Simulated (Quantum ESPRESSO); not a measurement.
An input for Quantum ESPRESSO 7.5 (VO2):

pw.in

```
&CONTROL
  calculation = 'scf'
  prefix = 'pwscf'
  outdir = './tmp'
  pseudo_dir = './pseudo'
  tprnfor = .true.
  tstress = .true.
  disk_io = 'low'
/
&SYSTEM
  ibrav = 0
  A = 2.93297583
  nat = 12
  ntyp = 2
  ecutwfc = 84
  nbnd = 67
  occupations = 'smearing'
  smearing = 'fd'
  degauss = 0.00367493
  nspin = 2
  starting_magnetization(1) = 0.1538
  starting_magnetization(2) = 0
/
&ELECTRONS
  conv_thr = 2.4d-09
  electron_maxstep = 120
  mixing_beta = 0.3
/
ATOMIC_SPECIES
V     50.9415 V.upf
O     15.9990 O.upf
CELL_PARAMETERS alat
   1.0000000005    0.0000000000    0.0000000000
   0.3873353008    2.4792018038    0.0000000000
   0.4382186734   -0.0004853308    2.4899264795
ATOMIC_POSITIONS alat
V      0.8610469081    2.0299053723    1.1987128554
V      1.3863369824    1.2851204840    2.0404225421
V      0.4392169923    1.1935959890    0.4495039374
V      0.9645070666    0.4488111007    1.2912136241
O      0.8750777900    1.5717762025    2.3558937371
O      1.3509961505    2.3454223051    0.9121422370
O      0.9504761847    0.9069402705    0.1340327424
O      0.4745578242    0.1332941679    1.5777842425
O      0.4114966557    0.7342144063    0.9474195154
O      0.8878532605    1.5394839220    0.7313063466
O      0.9377007143    0.9392325510    1.7586201329
O      1.4140573191    1.7445020667    1.5425069641
K_POINTS automatic
5 2 2 0 0 0
```

Contents of bands.in:

```
&CONTROL
  calculation = 'bands'
  prefix = 'pwscf'
  outdir = './tmp'
  pseudo_dir = './pseudo'
  disk_io = 'low'
  verbosity = 'high'
/
&SYSTEM
  ibrav = 0
  A = 2.93297583
  nat = 12
  ntyp = 2
  ecutwfc = 84
  nbnd = 67
  occupations = 'smearing'
  smearing = 'fd'
  degauss = 0.00367493
  nspin = 2
  starting_magnetization(1) = 0.1538
  starting_magnetization(2) = 0
/
&ELECTRONS
  conv_thr = 1d-08
  electron_maxstep = 120
  mixing_beta = 0.3
  diago_full_acc = .true.
/
ATOMIC_SPECIES
V     50.9415 V.upf
O     15.9990 O.upf
CELL_PARAMETERS alat
   1.0000000005    0.0000000000    0.0000000000
   0.3873353008    2.4792018038    0.0000000000
   0.4382186734   -0.0004853308    2.4899264795
ATOMIC_POSITIONS alat
V      0.8610469081    2.0299053723    1.1987128554
V      1.3863369824    1.2851204840    2.0404225421
V      0.4392169923    1.1935959890    0.4495039374
V      0.9645070666    0.4488111007    1.2912136241
O      0.8750777900    1.5717762025    2.3558937371
O      1.3509961505    2.3454223051    0.9121422370
O      0.9504761847    0.9069402705    0.1340327424
O      0.4745578242    0.1332941679    1.5777842425
O      0.4114966557    0.7342144063    0.9474195154
O      0.8878532605    1.5394839220    0.7313063466
O      0.9377007143    0.9392325510    1.7586201329
O      1.4140573191    1.7445020667    1.5425069641
K_POINTS crystal
60
 0.0000000000 -0.5000000000  0.0000000000 1
 0.0000000000 -0.3333333333  0.0000000000 1
 0.0000000000 -0.1666666667  0.0000000000 1
 0.0000000000  0.0000000000  0.0000000000 1
 0.0000000000  0.0000000000  0.1666666667 1
 0.0000000000  0.0000000000  0.3333333333 1
 0.0000000000  0.0000000000  0.5000000000 1
 0.0000000000 -0.5000000000  0.5000000000 1
 0.0000000000 -0.4000000000  0.4000000000 1
 0.0000000000 -0.3000000000  0.3000000000 1
 0.0000000000 -0.2000000000  0.2000000000 1
 0.0000000000 -0.1000000000  0.1000000000 1
 0.0000000000  0.0000000000  0.0000000000 1
-0.0454545455  0.0000000000 -0.0454545455 1
-0.0909090909  0.0000000000 -0.0909090909 1
-0.1363636364  0.0000000000 -0.1363636364 1
-0.1818181818  0.0000000000 -0.1818181818 1
-0.2272727273  0.0000000000 -0.2272727273 1
-0.2727272727  0.0000000000 -0.2727272727 1
-0.3181818182  0.0000000000 -0.3181818182 1
-0.3636363636  0.0000000000 -0.3636363636 1
-0.4090909091  0.0000000000 -0.4090909091 1
-0.4545454545  0.0000000000 -0.4545454545 1
-0.5000000000  0.0000000000 -0.5000000000 1
-0.5000000000 -0.5000000000 -0.5000000000 1
-0.4545454545 -0.4545454545 -0.4545454545 1
-0.4090909091 -0.4090909091 -0.4090909091 1
-0.3636363636 -0.3636363636 -0.3636363636 1
-0.3181818182 -0.3181818182 -0.3181818182 1
-0.2727272727 -0.2727272727 -0.2727272727 1
-0.2272727273 -0.2272727273 -0.2272727273 1
-0.1818181818 -0.1818181818 -0.1818181818 1
-0.1363636364 -0.1363636364 -0.1363636364 1
-0.0909090909 -0.0909090909 -0.0909090909 1
-0.0454545455 -0.0454545455 -0.0454545455 1
 0.0000000000  0.0000000000  0.0000000000 1
-0.0454545455  0.0000000000  0.0000000000 1
-0.0909090909  0.0000000000  0.0000000000 1
-0.1363636364  0.0000000000  0.0000000000 1
-0.1818181818  0.0000000000  0.0000000000 1
-0.2272727273  0.0000000000  0.0000000000 1
-0.2727272727  0.0000000000  0.0000000000 1
-0.3181818182  0.0000000000  0.0000000000 1
-0.3636363636  0.0000000000  0.0000000000 1
-0.4090909091  0.0000000000  0.0000000000 1
-0.4545454545  0.0000000000  0.0000000000 1
-0.5000000000  0.0000000000  0.0000000000 1
-0.5000000000 -0.5000000000  0.0000000000 1
-0.4583333333 -0.4583333333  0.0000000000 1
-0.4166666667 -0.4166666667  0.0000000000 1
-0.3750000000 -0.3750000000  0.0000000000 1
-0.3333333333 -0.3333333333  0.0000000000 1
-0.2916666667 -0.2916666667  0.0000000000 1
-0.2500000000 -0.2500000000  0.0000000000 1
-0.2083333333 -0.2083333333  0.0000000000 1
-0.1666666667 -0.1666666667  0.0000000000 1
-0.1250000000 -0.1250000000  0.0000000000 1
-0.0833333333 -0.0833333333  0.0000000000 1
-0.0416666667 -0.0416666667  0.0000000000 1
 0.0000000000  0.0000000000  0.0000000000 1
```

Potentials or basis: PseudoDojo 0.5 SR PBE standard.

Command:

```console
$ OMP_NUM_THREADS=1 pw.x -in pw.in > pw.out
$ OMP_NUM_THREADS=1 pw.x -in bands.in > bands.out
```

Task: Does this run start?

Result: The run stopped without a result. It printed:

pw.out:

```text
This program is part of the open-source Quantum ESPRESSO suite
     for quantum simulation of materials; please cite
         "P. Giannozzi et al., J. Phys.:Condens. Matter 21 395502 (2009);
         "P. Giannozzi et al., J. Phys.:Condens. Matter 29 465901 (2017);
         "P. Giannozzi et al., J. Chem. Phys. 152 154105 (2020);
     in publications or presentations arising from this work. More details at

     Message from routine setup:
     using ibrav=0 with symmetry is DISCOURAGED, use correct ibrav instead

[... 637 lines left out ...]

     Total force =     0.076109     Total SCF correction =     0.000082

     Computing stress (Cartesian axis) and pressure

          total   stress  (Ry/bohr**3)                   (kbar)     P=      -73.76
  -0.00062049   0.00020061   0.00005201          -91.28       29.51        7.65
   0.00020061  -0.00043596   0.00000639           29.51      -64.13        0.94
   0.00005201   0.00000639  -0.00044770            7.65        0.94      -65.86

=------------------------------------------------------------------------------=
   JOB DONE.
=------------------------------------------------------------------------------=
```

Among its messages:

```text
S matrix not positive definite
```

The PBE band structure behind this (12 atoms in its input) lasted 14 min of wall time on one thread of Arm Neoverse V2. The host was shared with other jobs, which can slow a run.
